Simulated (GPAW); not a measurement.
# Ta2O5 (Pmmm) in GPAW: phonons with PBE

Aim: the phonons of Ta2O5 with PBE.

All numbers are computed with GPAW 26.7.0; they aren't measurements. Logs are shortened: lines on timing, memory, paths and dates and some standing lists are left out, and cuts for length are marked. The log counts tension as positive stress, the text compression.

## Step 1: The crystal as given

Symmetry: Pmmm, No. 47, orthorhombic system. The conventional cell has a = 3.677 Å, b = 3.897 Å, c = 6.217 Å, α = 90.00°, β = 90.00°, γ = 90.00°. Ta (site symmetry mmm) has 6 O at 1.84 to 1.98 Å as nearest neighbours. Ta (site symmetry mmm) is surrounded by 6 O at 1.95 to 2.16 Å. O (site symmetry mmm) is surrounded by 2 Ta at 1.95 Å. Around O (site symmetry mmm) lie 2 Ta at 1.84 Å. O (site symmetry mmm) is surrounded by 2 Ta at 1.95 Å. Around O (site symmetry mm2) lie 3 Ta at 1.98 to 2.16 Å and 1 O at 2.25 Å.

## Step 2: Phonons, PBE

Contents of run.py:

```python
import json
import numpy as np
from ase import Atoms
from ase.constraints import FixSymmetry
from ase.filters import FrechetCellFilter
from ase.io import read, write
from ase.optimize import BFGS
from phonopy import Phonopy
from phonopy.structure.atoms import PhonopyAtoms
from gpaw import GPAW, PW

atoms = read('Ta2O5.cif')

calc = GPAW(mode=PW(880),
            xc='PBE',
            kpts={'size': (5, 5, 3), 'gamma': True},
            occupations={'name': 'fermi-dirac', 'width': 0.05},
            setups={'Ta': '5'},
            nbands=-21,
            convergence={'density': 1e-06, 'eigenstates': 1e-09},
            mixer={'backend': 'msr1', 'nmaxold': 20},
            eigensolver={'name': 'davidson', 'niter': 4},
            maxiter=80,
            txt='gpaw.txt')
atoms.calc = calc
atoms.set_constraint(FixSymmetry(atoms))
BFGS(FrechetCellFilter(atoms), trajectory='relax.traj', logfile='-').run(fmax=0.005, steps=40)
atoms.set_constraint()
energy = atoms.get_potential_energy()
forces = atoms.get_forces()
stress = atoms.get_stress()
calc.write('gs.gpw')
write('result.traj', atoms)
print('Cell:', atoms.cell.cellpar().round(4))
print(atoms.get_scaled_positions().round(5))

def force_constants(scale):
    unit = PhonopyAtoms(symbols=atoms.get_chemical_symbols(), cell=atoms.cell[:] * scale**(1 / 3),
                        scaled_positions=atoms.get_scaled_positions())
    ph = Phonopy(unit, supercell_matrix=np.diag([1, 1, 1]), primitive_matrix=np.eye(3), symprec=1e-4)
    ph.generate_displacements(distance=0.02)
    forces = []
    for i, sc in enumerate(ph.supercells_with_displacements):
        a = Atoms(sc.symbols, cell=sc.cell, scaled_positions=sc.scaled_positions, pbc=True)
        c = GPAW(mode=PW(880),
                 xc='PBE',
                 kpts={'size': (5, 5, 3), 'gamma': True},
                 occupations={'name': 'fermi-dirac', 'width': 0.05},
                 setups={'Ta': '5'},
                 nbands=-21,
                 convergence={'density': 1e-06, 'eigenstates': 1e-09},
                 mixer={'backend': 'msr1', 'nmaxold': 20},
                 eigensolver={'name': 'davidson', 'niter': 4},
                 maxiter=80,
                 txt=f'disp-{scale:.3f}-{i:02d}.txt')
        a.calc = c
        f = a.get_forces()
        forces.append(f - f.mean(axis=0))
        print(f'displacement {i}: drift', f.mean(axis=0).round(5), flush=True)
    ph.forces = forces
    ph.produce_force_constants()
    ph.symmetrize_force_constants()
    return ph

qpoints = [[0.0, 0.0, 0.0]]
results = {}
for scale in [1.0]:
    ph = force_constants(scale)
    ph.run_qpoints(qpoints)
    nu = ph.qpoints.frequencies * 33.35641  # THz to cm^-1
    results[f'{scale:.3f}'] = nu.tolist()
    for qp, f in zip(qpoints, nu):
        print(scale, np.round(qp, 4), f.round(2))
json.dump(results, open('phonons.json', 'w'))
```

Contents of Ta2O5.cif:

```cif
data_Ta2O5
_cell_length_a 3.67700000
_cell_length_b 3.89700000
_cell_length_c 6.21700000
_cell_angle_alpha 90.00000000
_cell_angle_beta 90.00000000
_cell_angle_gamma 90.00000000
_space_group_name_H-M_alt 'Pmmm'
_space_group_name_Hall '-P 2 2'
_space_group_IT_number 47
loop_
_space_group_symop_operation_xyz
'x,y,z'
'-x,-y,-z'
'-x,-y,z'
'x,y,-z'
'x,-y,-z'
'-x,y,z'
'-x,y,-z'
'x,-y,z'
loop_
_atom_site_label
_atom_site_type_symbol
_atom_site_symmetry_multiplicity
_atom_site_Wyckoff_symbol
_atom_site_fract_x
_atom_site_fract_y
_atom_site_fract_z
_atom_site_occupancy
Ta1 Ta 1 a 0.0000000000 0.0000000000 0.0000000000 1
Ta2 Ta 1 d 0.5000000000 0.0000000000 0.5000000000 1
O1 O 1 e 0.0000000000 0.5000000000 0.0000000000 1
O2 O 1 b 0.5000000000 0.0000000000 0.0000000000 1
O3 O 1 h 0.5000000000 0.5000000000 0.5000000000 1
O4 O 2 q 0.0000000000 0.0000000000 0.6810000000 1
```

Potentials or basis: GPAW PAW data sets (gpaw-data 1.2.1), other valence, pw.

Run with:

```
> OMP_NUM_THREADS=1 python run.py
```

gpaw.txt:

```text
__  _  _
 | _ |_)|_||  |
 |__||  | ||/\| - 26.7.0

Input parameters:
  mode=PW(ecut=880.0000000000001),
  convergence={'density': 1e-06, 'eigenstates': 1e-09},
  eigensolver=Davidson(niter=4),
  kpts=MonkhorstPack(size=(5, 5, 3), gamma=True),
  maxiter=80,
  mixer=MSR1(name='msr1', nmaxold=20, beta=0.05, reg=0.005, gb_scale=1.0, max_A=0.75, trust_scale=1.0, soft_lim=4.0, hard_lim=6.0, weight=20.0, sigma=0.015, g_ss=None),
  nbands=-21,
  occupations=Occupations(name='fermi-dirac', width=0.05),
  setups={'Ta': '5'},
  xc=XC(name='PBE')

Diagonalizing LCAO Hamiltonian
Converting LCAO to pw mode
   .--------.
  /|        |
 * |        |
 | |        |
 | |        |
 O |   O    |
 | | Ta     |
 O |        |
 | .--------.
 |/        /
 Ta--O----*

Atoms  # Å, Bohr magnetons
|   | symbol |        x |        y |        z |    initial magnetic moments |
|---|--------|----------|----------|----------|-----------------------------|
| 0 |     Ta | 0.000000 | 0.000000 | 0.000000 | ( 0.0000,  0.0000,  0.0000) |
| 1 |     Ta | 1.838500 | 0.000000 | 3.108500 | ( 0.0000,  0.0000,  0.0000) |
| 2 |      O | 0.000000 | 1.948500 | 0.000000 | ( 0.0000,  0.0000,  0.0000) |
| 3 |      O | 1.838500 | 0.000000 | 0.000000 | ( 0.0000,  0.0000,  0.0000) |
| 4 |      O | 1.838500 | 1.948500 | 3.108500 | ( 0.0000,  0.0000,  0.0000) |
| 5 |      O | 0.000000 | 0.000000 | 4.233777 | ( 0.0000,  0.0000,  0.0000) |
| 6 |      O | 0.000000 | 0.000000 | 1.983223 | ( 0.0000,  0.0000,  0.0000) |

Unit cell  # Å
| periodic |        x |        y |        z |  lengths |    angles |
|----------|----------|----------|----------|----------|-----------|
|      yes | 3.677000 | 0.000000 | 0.000000 | 3.677000 | 90.000000 |
|      yes | 0.000000 | 3.897000 | 0.000000 | 3.897000 | 90.000000 |
|      yes | 0.000000 | 0.000000 | 6.217000 | 6.217000 | 90.000000 |
[... 139 lines left out ...]
convergence criteria:
- Maximum integral of absolute [dens]ity change: 1e-06 electrons / valence electron
- Maximum integral of absolute [eigenst]ate change: 1e-09 eV^2 / valence electron
- Maximum [total energy] change in last 3 cyles: 0.0005 eV / valence electron
maximum number of iterations: 80

SCF iterations
|iter     | |      energy | eigst |  dens |
|---------|-|-------------|-------|-------|
|iter:   1| |  -73.251187 | -0.71 |       |
|iter:   2| |  -69.716854 | -3.12 | -0.61 |
|iter:   3| |  -61.218232 | -2.48 | -0.67 |
|iter:   4| |  -61.270905 | -2.93 | -1.23 |
|iter:   5| |  -60.941923 | -3.42 | -1.39 |
|iter:   6| |  -60.935015 | -3.41 | -1.63 |
|iter:   7| |  -60.908898 | -4.40 | -1.89 |
|iter:   8| |  -60.907594 | -5.32 | -2.45 |
|iter:   9| |  -60.908127c| -5.85 | -2.72 |
|iter:  10| |  -60.907427c| -6.14 | -2.93 |
|iter:  11| |  -60.907380c| -7.17 | -3.67 |
|iter:  12| |  -60.907381c| -8.13 | -4.04 |
|iter:  13| |  -60.907372c| -8.99 | -4.49 |
|iter:  14| |  -60.907377c|-10.20c| -4.79 |
|iter:  15| |  -60.907379c|-11.01c| -5.42 |
|iter:  16| |  -60.907379c|-12.10c| -6.40c|
[... 57 lines left out ...]
Forces  # eV/Ang
|        x |       y |        z |
|----------|---------|----------|
|  0.00000 | 0.00000 |  0.00000 |  # Ta   0
|  0.00000 | 0.00000 |  0.00000 |  # Ta   1
|  0.00000 | 0.00000 |  0.00000 |  # O    2
| -0.00000 | 0.00000 |  0.00000 |  # O    3
|  0.00000 | 0.00000 |  0.00000 |  # O    4
|  0.00000 | 0.00000 | -1.37461 |  # O    5
|  0.00000 | 0.00000 |  1.37461 |  # O    6

Interpolating wave functions to new cell
   .--------.
  /|        |
 * |        |
 | |        |
 | |        |
 O |  O     |
 | | Ta     |
 O |        |
 | .--------.
 |O        /
 Ta--O----*

Atoms  # Å, Bohr magnetons
|   | symbol |        x |        y |        z |    initial magnetic moments |
|---|--------|----------|----------|----------|-----------------------------|
| 0 |     Ta | 0.000000 | 0.000000 | 0.000000 | ( 0.0000,  0.0000,  0.0000) |
| 1 |     Ta | 1.845856 | 0.000000 | 3.120933 | ( 0.0000,  0.0000,  0.0000) |
| 2 |      O | 0.000000 | 1.952685 | 0.000000 | ( 0.0000,  0.0000,  0.0000) |
| 3 |      O | 1.845856 | 0.000000 | 0.000000 | ( 0.0000,  0.0000,  0.0000) |
| 4 |      O | 1.845856 | 1.952685 | 3.120933 | ( 0.0000,  0.0000,  0.0000) |
| 5 |      O | 0.000000 | 0.000000 | 4.230995 | ( 0.0000,  0.0000,  0.0000) |
| 6 |      O | 0.000000 | 0.000000 | 2.010871 | ( 0.0000,  0.0000,  0.0000) |

Unit cell  # Å
| periodic |        x |        y |        z |  lengths |    angles |
|----------|----------|----------|----------|----------|-----------|
|      yes | 3.691712 | 0.000000 | 0.000000 | 3.691712 | 90.000000 |
|      yes | 0.000000 | 3.905371 | 0.000000 | 3.905371 | 90.000000 |
|      yes | 0.000000 | 0.000000 | 6.241866 | 6.241866 | 90.000000 |
[... 237 lines left out ...]
       O
        O
       Ta   O

Atoms  # Å, Bohr magnetons
|   | symbol |        x |         y |        z |    initial magnetic moments |
|---|--------|----------|-----------|----------|-----------------------------|
| 0 |     Ta | 0.000000 |  0.000000 | 0.000000 | ( 0.0000,  0.0000,  0.0000) |
| 1 |     Ta | 1.869401 |  0.000000 | 3.159939 | ( 0.0000,  0.0000,  0.0000) |
| 2 |      O | 0.000000 |  1.965574 | 0.000000 | ( 0.0000,  0.0000,  0.0000) |
| 3 |      O | 1.869401 |  0.000000 | 0.000000 | ( 0.0000,  0.0000,  0.0000) |
| 4 |      O | 1.869401 |  1.965574 | 3.159939 | ( 0.0000,  0.0000,  0.0000) |
| 5 |      O | 0.000000 |  0.000000 | 4.256568 | ( 0.0000,  0.0000,  0.0000) |
| 6 |      O | 0.000000 | -0.000000 | 2.063310 | ( 0.0000,  0.0000,  0.0000) |

Unit cell  # Å
| periodic |        x |        y |        z |  lengths |    angles |
|----------|----------|----------|----------|----------|-----------|
|      yes | 3.738802 | 0.000000 | 0.000000 | 3.738802 | 90.000000 |
|      yes | 0.000000 | 3.931148 | 0.000000 | 3.931148 | 90.000000 |
|      yes | 0.000000 | 0.000000 | 6.319878 | 6.319878 | 90.000000 |
[... 463 lines left out ...]
Gap: 0.498 eV
Transition (v -> c):
  (s=0, k=17, n=19, [0.40, 0.40, 0.33]) -> (s=0, k=12, n=20, [0.40, 0.00, 0.00])
Direct/indirect transitions are different
Direct gap: 0.584 eV
Transition at: (s=0, k=16, n=19, [0.40, 0.40, 0.00])

Stress tensor  # eV/Ang^3
|         x |        y |         z |
|-----------|----------|-----------|
| -0.010058 | 0.000000 |  0.000000 |
|  0.000000 | 0.001354 |  0.000000 |
|  0.000000 | 0.000000 | -0.044098 |

Forces  # eV/Ang
|       x |       y |        z |
|---------|---------|----------|
| 0.00000 | 0.00000 |  0.00000 |  # Ta   0
| 0.00000 | 0.00000 |  0.00000 |  # Ta   1
| 0.00000 | 0.00000 |  0.00000 |  # O    2
| 0.00000 | 0.00000 |  0.00000 |  # O    3
| 0.00000 | 0.00000 |  0.00000 |  # O    4
| 0.00000 | 0.00000 |  0.97116 |  # O    5
| 0.00000 | 0.00000 | -0.97116 |  # O    6

Interpolating wave functions to new cell

       O     O
            Ta
[... 155 lines left out ...]
poisson solver:
  ecut: 7040.000000000001  # eV

xc functional:
  name: PBE with 2 nearest neighbor stencil

convergence criteria:
- Maximum integral of absolute [dens]ity change: 1e-06 electrons / valence elect
[... cut ...]
rac:
    width: 0.0500  # eV

poisson solver:
  ecut: 7040.000000000001  # eV

xc functional:
  name: PBE with 2 nearest neighbor stencil

convergence criteria:
- Maximum integral of absolute [dens]ity change: 1e-06 electrons / valence electron
- Maximum integral of absolute [eigenst]ate change: 1e-09 eV^2 / valence electron
- Maximum [total energy] change in last 3 cyles: 0.0005 eV / valence electron
maximum number of iterations: 80
[... 58 lines left out ...]
Gap: 0.404 eV
Transition (v -> c):
  (s=0, k=17, n=19, [0.40, 0.40, 0.33]) -> (s=0, k=12, n=20, [0.40, 0.00, 0.00])
Direct/indirect transitions are different
Direct gap: 0.590 eV
Transition at: (s=0, k=16, n=19, [0.40, 0.40, 0.00])

Stress tensor  # eV/Ang^3
|        x |         y |        z |
|----------|-----------|----------|
| 0.001526 |  0.000000 | 0.000000 |
| 0.000000 | -0.000969 | 0.000000 |
| 0.000000 |  0.000000 | 0.000118 |

Forces  # eV/Ang
|        x |       y |        z |
|----------|---------|----------|
| -0.00000 | 0.00000 |  0.00000 |  # Ta   0
|  0.00000 | 0.00000 |  0.00000 |  # Ta   1
|  0.00000 | 0.00000 |  0.00000 |  # O    2
|  0.00000 | 0.00000 |  0.00000 |  # O    3
|  0.00000 | 0.00000 |  0.00000 |  # O    4
|  0.00000 | 0.00000 |  0.03303 |  # O    5
|  0.00000 | 0.00000 | -0.03303 |  # O    6
[... 229 lines left out ...]
Gap: 0.401 eV
Transition (v -> c):
  (s=0, k=17, n=19, [0.40, 0.40, 0.33]) -> (s=0, k=12, n=20, [0.40, 0.00, 0.00])
Direct/indirect transitions are different
Direct gap: 0.589 eV
Transition at: (s=0, k=16, n=19, [0.40, 0.40, 0.00])

Stress tensor  # eV/Ang^3
|        x |        y |        z |
|----------|----------|----------|
| 0.000519 | 0.000000 | 0.000000 |
| 0.000000 | 0.000199 | 0.000000 |
| 0.000000 | 0.000000 | 0.000021 |

Forces  # eV/Ang
|        x |       y |        z |
|----------|---------|----------|
| -0.00000 | 0.00000 |  0.00000 |  # Ta   0
|  0.00000 | 0.00000 |  0.00000 |  # Ta   1
|  0.00000 | 0.00000 |  0.00000 |  # O    2
|  0.00000 | 0.00000 |  0.00000 |  # O    3
|  0.00000 | 0.00000 |  0.00000 |  # O    4
|  0.00000 | 0.00000 |  0.01519 |  # O    5
|  0.00000 | 0.00000 | -0.01519 |  # O    6
[... 228 lines left out ...]
Gap: 0.400 eV
Transition (v -> c):
  (s=0, k=17, n=19, [0.40, 0.40, 0.33]) -> (s=0, k=12, n=20, [0.40, 0.00, 0.00])
Direct/indirect transitions are different
Direct gap: 0.589 eV
Transition at: (s=0, k=16, n=19, [0.40, 0.40, 0.00])

Stress tensor  # eV/Ang^3
|        x |        y |         z |
|----------|----------|-----------|
| 0.000046 | 0.000000 |  0.000000 |
| 0.000000 | 0.000164 |  0.000000 |
| 0.000000 | 0.000000 | -0.000005 |

Forces  # eV/Ang
|        x |       y |        z |
|----------|---------|----------|
| -0.00000 | 0.00000 |  0.00000 |  # Ta   0
|  0.00000 | 0.00000 |  0.00000 |  # Ta   1
| -0.00000 | 0.00000 |  0.00000 |  # O    2
|  0.00000 | 0.00000 |  0.00000 |  # O    3
|  0.00000 | 0.00000 |  0.00000 |  # O    4
|  0.00000 | 0.00000 |  0.00236 |  # O    5
|  0.00000 | 0.00000 | -0.00236 |  # O    6

# Writing to gs.gpw (mode='')
```

Wall time 70 min (1 thread of Arm Neoverse V2, shared host); peak memory 1.1 GiB.

Results:

```yaml
Free_energy: -61.4506 eV
Relaxed_volume: 13.88 Å³/atom
Relaxed_cell: a = 3.757 Å, b = 3.944 Å, c = 6.557 Å, α = 90.00°, β = 90.00°, γ = 90.00°
Space_group_after_relaxing_to_0.05_Å: Pmmm (No. 47)
Pressure_after_relaxing: 0.0 GPa
Band_gap_on_the_k_mesh: 0.40 eV, indirect (least direct gap 0.59 eV)
Highest_phonon_frequency_at_Γ_LO-TO_splitting_left_out: 897 cm⁻¹
Most_unstable_mode: 363i cm⁻¹
```

Forces on the atoms (eV/Å):
```
Ta   0.000  0.000  0.000
Ta   0.000  0.000  0.000
O    0.000  0.000  0.000
O    0.000  0.000  0.000
O    0.000  0.000  0.000
O    0.000  0.000  0.002
O    0.000  0.000 -0.002
```

Final structure:
```
CELL_PARAMETERS angstrom
3.75673 0.00000 0.00000
0.00000 3.94433 0.00000
0.00000 0.00000 6.55657
ATOMIC_POSITIONS crystal
Ta 0.00000 0.00000 0.00000
Ta 0.50000 0.00000 0.50000
O 0.00000 0.50000 0.00000
O 0.50000 0.00000 0.00000
O 0.50000 0.50000 0.50000
O 0.00000 0.00000 0.67883
O 0.00000 0.00000 0.32117
```

Levels at points of the mesh, in eV from the valence-band top:
```csv
k point,band 16,band 17,band 18,band 19,band 20,band 21,band 22,band 23,band 24,band 25
"(0.00, 0.00, 0.00)",-1.77,-1.39,-0.74,-0.74,-0.49,0.43,0.85,1.14,2.02,2.27
```

Phonon frequencies in cm⁻¹ (negative: imaginary):
| q point | frequencies |
| --- | --- |
| (0.000, 0.000, 0.000) | -363 -286 -248 -127 0 0 0 60 95 101 192 198 207 264 290 296 381 452 592 744 897 |

Caveat: some modes are imaginary; the LO-TO splitting is left out; spin-orbit coupling is left out, which moves the levels of the heavy elements; an odd mesh through Γ misses points on the zone boundary, where band edges often lie. PBE gaps usually lie below the measured ones, often by a third to a half.
